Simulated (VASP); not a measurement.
# One material, 4 calculations: cutoff and k mesh for MgTe (F-43m)

VASP 6.6.1, PBE, PAW potentials Te, Mg.

Each entry is the loosest tested value from which on all tighter ones lie within half of the tolerance of the tightest run of that material's series. Where several quantities are wanted, the most demanding one decides.

| Calculation | Wanted | Cutoff ENCUT (eV) | k mesh (largest spacing, 1/Å) |
|---|---|---|---|
| Ion-clamped dielectric tensor | high-frequency dielectric tensor within 1 %; Born charges within 0.02 e | ≤ 180 | 10 × 10 × 10 (0.17) |
| Band structure | band energies at the path's corners within 0.1 eV; smallest gap over path and mesh within 0.05 eV | ≤ 160 | 3 × 3 × 3 (0.56) |
| Energy difference of two geometries | energy difference within 0.5 meV/atom | 230 | 6 × 6 × 6 (0.28) |
| Response to an epitaxial strain | D ln c / d ln a, c relaxed at each in-plane lattice within 0.03 d ln c / d ln a; biaxial modulus within 3 % | ≤ 200 | 3 × 3 × 3 (0.32) |

A ≤ means that even the loosest run tried was enough; a > means that the value before the tightest run was still off, so the need isn't settled.

The highest cutoff, 230 eV, is asked for by: energy difference of two geometries; the lowest, ≤ 160 eV, is enough for: band structure. The densest k mesh, 10 × 10 × 10 (0.17), belongs to: ion-clamped dielectric tensor.

Timing: 4 timed runs behind this (PBE relaxation; inputs of 2 to 8 atoms) took 8.3 to 62 min of wall time each, on 1 to 4 MPI ranks of various AMD EPYC and Intel Xeon processors. Launch command of the longest: `mpirun -np 2 vasp_std > vasp.out`. The hosts were shared with other jobs.
